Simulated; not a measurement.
Ga15As16Pb: what a change of basis.ecutwfc does

All numbers are calculated (PBE, no spin polarisation, no spin-orbit coupling; PAW set soft_2, 420 eV, k-mesh 3×3×3), not measured. These are the settings of the reference run.

Cell:

```
cell
1.0
    -5.7460   -5.7460    5.7460
     5.7460    5.7460    5.7460
    -5.7460    5.7460   -5.7460
Pb Ga As
1 15 16
Direct
  0.2500 0.5000 0.2500
  0.5026 0.5000 0.9957
  0.2500 0.7526 0.9957
  0.7500 0.5000 0.7500
  0.5043 0.7543 0.7569
  0.2500 0.0000 0.7500
  0.9957 0.5000 0.5026
  0.7569 0.7543 0.5043
  0.5043 0.0069 0.5043
  0.2500 0.2457 0.5026
  0.9957 0.7526 0.2500
  0.7500 0.0000 0.2500
  0.5026 0.2457 0.2500
  0.9974 0.9931 0.9974
  0.7431 0.2474 0.9974
  0.9974 0.2474 0.7431
  0.9748 0.2248 0.9748
  0.2500 0.2486 0.7519
  0.9986 0.5000 0.7519
  0.5014 0.2532 0.5014
  0.2500 0.5000 0.5252
  0.0032 0.7514 0.5014
  0.7519 0.2486 0.2500
  0.5252 0.5000 0.2500
  0.2500 0.7752 0.2500
  0.9986 0.0019 0.2500
  0.7519 0.5000 0.9986
  0.5014 0.7514 0.0032
  0.2500 0.0019 0.9986
  0.7481 0.7468 0.7481
  0.4968 0.9981 0.7481
  0.7481 0.9981 0.4968
```

The reference run of this cell is solved again as a single point with these keys changed:

| key | reference run | changed run |
| --- | --- | --- |
| basis.ecutwfc | 420 | 400 eV |

Task: How far do the results move?

Result: 

| quantity | reference run | changed run |
| --- | --- | --- |
| energy, changed less reference (meV an atom) | 0 | 0.4 |
| largest force (eV/Å) | 0.03 | 0.03 |
| gap on the mesh (eV) | 0.00 | 0.00 |

The results hardly move, so this setting matters little here. It took 9 iterations from the trained starting density.

Caveats: the reference run: a carrier lies in a band of the host or at its edge, so the energy may hold band filling; the reference run: the run had no spin, so the odd electron couldn't take a moment, and a state with one unpaired electron may lie lower; a single point, atoms not relaxed again; the changed cutoff lies under the advised one, so the shift is an error of the basis.

Timing: 4 timed runs behind this (inputs of 2 to 32 atoms) took 2.6 to 73 s of wall time each, on 8 threads of Arm Neoverse V1. Of these: PBE cell relaxation (2 atoms), 2.6 s; PBE single point (32 atoms), 22 s; PBE relaxation (32 atoms), 73 s. Launch command: `dft run input.yaml --threads 8 --pin off --max-ram 16384MiB --backend cpu --events-out ev --progress --plain --runs-dir out`. Each time covers all that its run computed. The machines were shared, so the times are rough. The program was a development build.
